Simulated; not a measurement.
# A point defect in RbCl: Cl on a Rb site

What does a Cl on a Rb site cost in RbCl, and how do its neighbours move? It is set in a cell of 32 host atoms, in the charges +2, +1, 0.

Computed with an electronic-structure code (DFT PBEsol, scalar-relativistic, plane waves, PAW, unless a step's input says otherwise).

4 further runs of the same task are left out: 1 that didn't finish, 3 set aside as unsound or not needed.

### Step 1. The structure to begin with

Symmetry: Fm-3m, No. 225, cubic system. Conventional cell: a = 6.540 Å, b = 6.540 Å, c = 6.540 Å, α = 90.00°, β = 90.00°, γ = 90.00°. Rb (site symmetry m-3m) is surrounded by 6 Cl at 3.27 Å. Cl (site symmetry m-3m) is surrounded by 6 Rb at 3.27 Å.

As a file:

```cif
data_structure
_symmetry_space_group_name_H-M 'Fm-3m'
_symmetry_Int_Tables_number 225
_cell_length_a 6.5403
_cell_length_b 6.5403
_cell_length_c 6.5403
_cell_angle_alpha 90.000
_cell_angle_beta 90.000
_cell_angle_gamma 90.000
_cell_volume 279.76
loop_
_atom_site_label
_atom_site_type_symbol
_atom_site_symmetry_multiplicity
_atom_site_Wyckoff_symbol
_atom_site_fract_x
_atom_site_fract_y
_atom_site_fract_z
_atom_site_occupancy
Rb1 Rb 4 a 0.00000 0.00000 0.00000 1
Cl1 Cl 4 b 0.50000 0.00000 0.00000 1
```

It goes back to an entry of the Materials Project.

It is the result of an earlier relaxation at this level (volume 34.97 Å³/atom; gap on the mesh: 4.90 eV).

The host's static dielectric tensor, from an earlier linear-response run, has a mean of 5.37.


### Step 2. Making the defect

The atom at (0.500, 0.250, 0.250) of the supercell is replaced. The other atoms start on their ideal sites. Its neighbours are 6 Cl at 3.27 Å.

### Step 3. Relaxing the defect, charge 0

Input file input.yaml:

```yaml
crystal:
  lattice:
    - [-6.540294645, 6.540294645, -6.540294645]
    - [6.540294645, -6.540294645, -6.540294645]
    - [-6.540294645, -6.540294645, 6.540294645]
  atoms:
    - { symbol: Cl, position: [0.5, 0.25, 0.25] }
    - { symbol: Rb, position: [0.25, 0.25, 0.5] }
    - { symbol: Rb, position: [0.0, 0.25, 0.75] }
    - { symbol: Rb, position: [0.75, 0.0, 0.25] }
    - { symbol: Rb, position: [0.75, 0.25, 0.0] }
    - { symbol: Rb, position: [0.5, 0.0, 0.5] }
    - { symbol: Rb, position: [0.25, 0.0, 0.75] }
    - { symbol: Rb, position: [0.0, 0.75, 0.25] }
    - { symbol: Rb, position: [1.0, 1.0, 1.0] }
    - { symbol: Rb, position: [0.75, 0.75, 0.5] }
    - { symbol: Rb, position: [0.5, 0.75, 0.75] }
    - { symbol: Rb, position: [0.25, 0.5, 0.25] }
    - { symbol: Rb, position: [0.25, 0.75, 0.0] }
    - { symbol: Rb, position: [0.0, 0.5, 0.5] }
    - { symbol: Rb, position: [0.75, 0.5, 0.75] }
    - { symbol: Rb, position: [0.5, 0.5, 0.0] }
    - { symbol: Cl, position: [0.75, 0.25, 0.5] }
    - { symbol: Cl, position: [0.5, 0.25, 0.75] }
    - { symbol: Cl, position: [0.25, 0.25, 0.0] }
    - { symbol: Cl, position: [0.0, 0.0, 0.5] }
    - { symbol: Cl, position: [0.0, 0.25, 0.25] }
    - { symbol: Cl, position: [0.75, 0.0, 0.75] }
    - { symbol: Cl, position: [0.5, 0.0, 0.0] }
    - { symbol: Cl, position: [0.25, 0.75, 0.5] }
    - { symbol: Cl, position: [0.25, 0.0, 0.25] }
    - { symbol: Cl, position: [0.0, 0.75, 0.75] }
    - { symbol: Cl, position: [0.75, 0.75, 0.0] }
    - { symbol: Cl, position: [0.5, 0.5, 0.5] }
    - { symbol: Cl, position: [0.5, 0.75, 0.25] }
    - { symbol: Cl, position: [0.25, 0.5, 0.75] }
    - { symbol: Cl, position: [0.0, 0.5, 0.0] }
    - { symbol: Cl, position: [0.75, 0.5, 0.25] }
  host:
    lattice:
      - [0.0, 3.2701473225, 3.2701473225]
      - [3.2701473225, 0.0, 3.2701473225]
      - [3.2701473225, 3.2701473225, 0.0]
    atoms:
      - { symbol: Rb, position: [0.0, 0.0, 0.0] }
      - { symbol: Cl, position: [0.5, 0.5, 0.5] }
basis:
  ecutwfc: 420
  xc_grid: 2
kpoints:
  mp_grid: { grid: [2, 2, 2], shift: [0.5, 0.5, 0.5] }
hamiltonian:
  xc: pbesol
scf:
  occupations: { method: gaussian, width: 0.01 }
output:
  forces: true
  stress: false
  eigenvalues: true
  charged_corrections:
    defect_position: [0.5, 0.25, 0.25]
    epsilon: [[5.3665, 0.0, 0.0], [0.0, 5.3665, 0.0], [0.0, 0.0, 5.3665]]
  write_density: true
  write_potential: true
  elf: true
  volumetric_format: npy
relax:
  adjacent_minimum: "off"
  f_tol: 0.025
  max_steps: 45
```

Command:

```bash
$ dft run input.yaml --threads 4 --pin off --max-ram 6144MiB --backend cpu --events-out ev --progress --plain --runs-dir out
```

The program printed (excerpt; [...] marks lines left out):

```text
Warning: RAYON_NUM_THREADS=4 ignored (pool sized by the plan → 4); use --threads N
[...]
Pseudopotentials: kind: paw
Pseudopotential: Cl, paw, valence charge 7, recommended cutoff 420 eV (normal), Cl.paw
Pseudopotential: Rb, paw, valence charge 9, recommended cutoff 420 eV (normal), Rb.paw
Functional definition: PBEsol
[...]
Crystal: 32 atoms, lattice volume = 1119.056 Å³
Basis set: ecut = 420 eV, 21769 PW (Γ), exchange–correlation on 160×160×160 points (8 copies of the dense FFT grid, shifted against one another)
Bands: 159, of which v1, the nominal top of the filled ones, is band 127 counted from 1 (126 counted from 0)
Symmetry: 48 space group operations
Space group: Im-3m (ITA 229), of the structure as read, at distance tolerance 1.0e-4 Å
k-points: 2 of 8
[...]
SCF iter   1: F=—  HF=-66345.000651 eV  |F-HF|=—  |Δ(HF+E_count)|=         —  Δρ=6.63e-3  dr2=1.78e0  ethr=1.77e-3  ⟨swp⟩=9.5  Hψ=1403  notcnv=0  defer=23
[...]
relax step   1: F+E_penalty+E_count = -66344.60917870 eV  Δ(F+E_penalty+E_count) = +0.000e0 eV  max|allowed force component| = 8.959e-2 eV/Å  Δτ_max = 0.0000 Å  (15 SCF iters, dr2 threshold 1.56e-5 eV, accepted)
[...]
relax step   2: F+E_penalty+E_count = -66344.63572304 eV  Δ(F+E_penalty+E_count) = -2.654e-2 eV  max|allowed force component| = 4.305e-2 eV/Å  Δτ_max = 0.0267 Å  (16 SCF iters, accepted)
[...]
SCF iter   9: F=—  HF=-66344.638908 eV  |F-HF|=—  |Δ(HF+E_count)|=   4.72e-5  Δρ=1.39e-4  dr2=3.91e-4  ethr=2.22e-7  ⟨swp⟩=2.0  Hψ=320  notcnv=0  defer=51
```

(Part 1 of 4 ends here.)

Run times: 9 of the runs behind this (1 unconverged or failed) lasted 0.8 s to 3.4 min of wall time each (median 7.5 s), on 4 threads of Intel Xeon 6975P-C (Granite Rapids), where recorded. Among them: PBEsol cell relaxation (2 atoms), 1.6 s; PBEsol phonon run, 3.3 s; PBEsol single point (32 atoms), 7.5 s; PBEsol relaxation (3 runs, 32 atoms), 41 s to 3.2 min each. The times give a sense of scale, and aren't a controlled comparison. Some machines were shared, so the times are rough. The program was a development build.
